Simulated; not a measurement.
**RbLuSe2 in the NaFeO2-type structure**

**The experiment.** The Crystallography Open Database holds a measured cell of trigonal RbLuSe2 (space group R-3m) at 153 K (2002, doi:10.1021/ic020324j): a, c = 4.129, 23.614 Å, 29.06 Å³/atom.

Computed with an electronic-structure code (plane waves, PAW, 420 eV cutoff): PBE, scalar-relativistic, no spin polarisation, 10×10×10 k-mesh, Gaussian smearing of 0.05 eV; PAW files: the program's generated set soft_2.

```cif
data_structure
_symmetry_space_group_name_H-M 'P 1'
_symmetry_Int_Tables_number 1
_cell_length_a 8.3317
_cell_length_b 8.3317
_cell_length_c 8.3317
_cell_angle_alpha 28.976
_cell_angle_beta 28.976
_cell_angle_gamma 28.976
_cell_volume 120.05
loop_
_atom_site_label
_atom_site_type_symbol
_atom_site_fract_x
_atom_site_fract_y
_atom_site_fract_z
_atom_site_occupancy
Rb1 Rb 0.50000 0.50000 0.50000 1
Lu1 Lu 0.00000 0.00000 0.00000 1
Se1 Se 0.26915 0.26915 0.26915 1
Se2 Se 0.73085 0.73085 0.73085 1
```

The start was a prototype's sites filled with these elements; the Crystallography Open Database holds the compound in this structure.

The cell above was scaled in volume, and shape and atoms were relaxed at each volume within its symmetry. Energies are counted from the cell above.

Cell and atoms are those of this level's equilibrium.

```tsv
V (Å³/atom)	ΔE (meV/atom)	P (GPa)	gap on the mesh (eV)
28.36	?	?	?
28.81	6.1	1.7	1.88
29.41	1.5	0.8	1.94
30.01	0.0	0.0	1.99
30.61	1.3	-0.7	2.04
31.21	5.0	-1.3	2.08
32.11	14.7	-2.1	2.14
33.01	28.6	-2.8	2.19
```

(1) Fill in the withheld row.

(2) What do the points give for the equilibrium volume, the bulk modulus and its pressure derivative (third-order Birch–Murnaghan)?

Answers:

(1) ΔE (meV/atom): 11.7, P (GPa): 2.4, gap on the mesh (eV): 1.84.

(2) V0 = 30.03 Å³/atom, B0 = 37 GPa, B0′ = 4.5.

B0·V0 = 36.7 GPa × 30.03 Å³ = 6.88 eV/atom sets the scale: near the minimum ΔE ≈ ½ B0 V0 x², with x = V/V0 − 1, and a pressure of 0.4 GPa squeezes the volume by about 1 %. At the ends of the curve: x = −5.5 % predicts 10.6 meV/atom and the run gives 11.7; x = +10.0 % predicts 34.1 meV/atom and the run gives 28.6. The lopsidedness is anharmonic: atoms resist being pushed together more than being pulled apart.

**Comparison.** The computed cell (4.169, 23.929 Å, 30.01 Å³/atom) differs from the database's by +3.3 % in volume, about +1.1 % in length. PBE usually overestimates volumes by a few per cent.

Kohn–Sham gaps of semilocal functionals lie under measured ones, often by a third or more. Scalar-relativistic only: spin–orbit splittings of the heavy atoms' levels are missing.

Wall-clock times with 4 atoms in the input, where recorded: PBE fixed-volume relaxation (7 runs), 31 to 52 s each; PBE single point, 44 s. They ran on 2 threads of Intel Xeon 6975P-C (Granite Rapids). Launch command: `dft run input.yaml --threads 2 --pin off --max-ram 2662MiB --backend cpu --events-out ev --progress --plain --runs-dir out`. Each time covers all that its run computed. The hosts were shared, and the program was a development build.
